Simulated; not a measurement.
WO2:

```
W O
1.0
     3.21256    0.00000    0.00000
     0.00000    4.83701    0.00000
    -3.17788    0.00000    4.80445
W O
2 4
Cartesian
  -1.5889 0.0000 2.4022
  0.0000 2.4185 0.0000
  0.0360 3.8806 3.3826
  -1.5903 1.4621 3.8241
  -0.0013 0.9565 1.4219
  1.6250 3.3750 0.9803
```

The cell comes from a database or a generator and needn't be the stable form of this composition.

```yaml
Program: an electronic-structure code
Task: single point
Functional: PBE
Potentials_or_basis: built-in PAW
Cutoff: "420 eV (not typed: the program's choice for these potentials)"
k_mesh: 10 × 6 × 6
Occupations: fermi-dirac, width 0.05 eV
Spin: no spin polarisation
```

On this cell: pressure -18.7 GPa; largest force 0.285 eV/Å; band gap on the k mesh none (metal or under the smearing width).

The same run follows on a disturbed copy (atoms moved at random, drawn with an rms of 0.05 Å):

```
CELL_PARAMETERS angstrom
3.21256 0.00000 0.00000
0.00000 4.83701 0.00000
-3.17788 0.00000 4.80445
ATOMIC_POSITIONS crystal
W 0.00167 0.00395 0.49677
W 0.98430 0.49989 0.99346
O 0.70545 0.80532 0.69639
O 0.27938 0.30880 0.79892
O 0.27951 0.18948 0.29039
O 0.69268 0.70046 0.18830
```

Question: What changes?

Answer: The energy (extrapolated to zero smearing) moves by +15.5 meV/atom; pressure -17.8 GPa; largest force 0.964 eV/Å; band gap on the k mesh none (metal or under the smearing width).

Forces on the atoms (eV/Å):
```
W   -0.104 -0.227 -0.043
W    0.199  0.238  0.265
O   -0.169 -0.418  0.188
O    0.179 -0.601 -0.732
O    0.302  0.651 -0.311
O   -0.408  0.357  0.633
```

Stress tensor (GPa, compression positive):
```
-30.13  -0.25  -2.03
 -0.25 -11.81  -0.13
 -2.03  -0.13 -11.54
```

Caveats: so large a pressure means that the cell lies far from this level's equilibrium, or that cutoff or potentials fall short (some runs).

Of two timed runs behind this (PBE single point; inputs of 6 atoms), the shorter took 8.1 s of wall time and the longer 16 s, on 2 threads of Intel Xeon at 2.7 GHz. Launch command: `dft run input.yaml --threads 2 --pin off --max-ram 5120MiB --backend cpu --events-out ev --progress --plain --runs-dir out`. The hosts were shared, and the program was a development build.
